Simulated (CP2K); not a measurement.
AlFe under changes of volume

One of the cells (12.321 Å³/atom); the others are scaled copies at fixed shape and fractional positions:

```
Fe Al
1.0
     2.91000    0.00000    0.00000
     0.00000    2.91000    0.00000
     0.00000    0.00000    2.91000
Fe Al
1 1
Direct
  0.50000 0.50000 0.50000
  0.00000 0.00000 0.00000
```

| Item | Value |
| --- | --- |
| Program | CP2K 2026.2 |
| Functional | PBEsol |
| Potentials or basis | POTENTIAL_UZH Fe GTH-PBE-q16, Al GTH-PBE-q3; TZVP-MOLOPT-PBE-GTH basis |
| Density cutoff | 6803 eV |
| k mesh | 9 × 9 × 9 |
| Occupations | fermi-dirac, width 0.05 eV |
| Spin | collinear spin, ferromagnetic start |
| Starting moments | [3.0, 0.0] μB |

```tsv
volume (Å³/atom)	energy over the lowest point (meV/atom)	pressure (GPa)	moment (μB per cell)
11.582	0.00	0.9	0.66
11.828	?	?	?
12.075	8.85	-6.2	0.70
12.321	20.98	-9.2	0.72
12.568	37.52	-11.9	0.75
12.814	57.81	-14.1	0.81
13.060	81.15	-16.1	0.86
```

What does the run at 11.828 Å³/atom give?

Energy over the lowest point 1.66 meV/atom; pressure -2.8 GPa; moment 0.68 μB per cell.

Worked out: A Birch-Murnaghan fit of order 3 (a polynomial in V^(-2/3)) to the other rows has its minimum at 11.64 Å³/atom with B0 = V·E''(V) = 194 GPa and B' = 5.6. It gives 1.55 meV/atom at 11.828 Å³/atom, against the run's 1.66, and -dE/dV = -2.9 GPa, against -2.8. A parabola through the other rows of the moment, of slope 0.0623 μB per Å³/atom there, gives 0.67 μB, against the run's 0.68.

Energies are extrapolated to zero smearing.

Caveats: the potentials were made for another functional, which shifts forces and pressure; the basis of atomic orbitals isn't converged, which shifts pressures, moduli and gaps.

Run times: 7 timed runs behind this (PBEsol single point; inputs of 2 atoms) took 1.9 to 3.2 min of wall time each (median 2 min), on one thread of Arm Neoverse V2. Launch command: `OMP_NUM_THREADS=1 cp2k.psmp -i alfe_eos.inp -o alfe_eos.out`. The hosts were shared, so the times are rough.
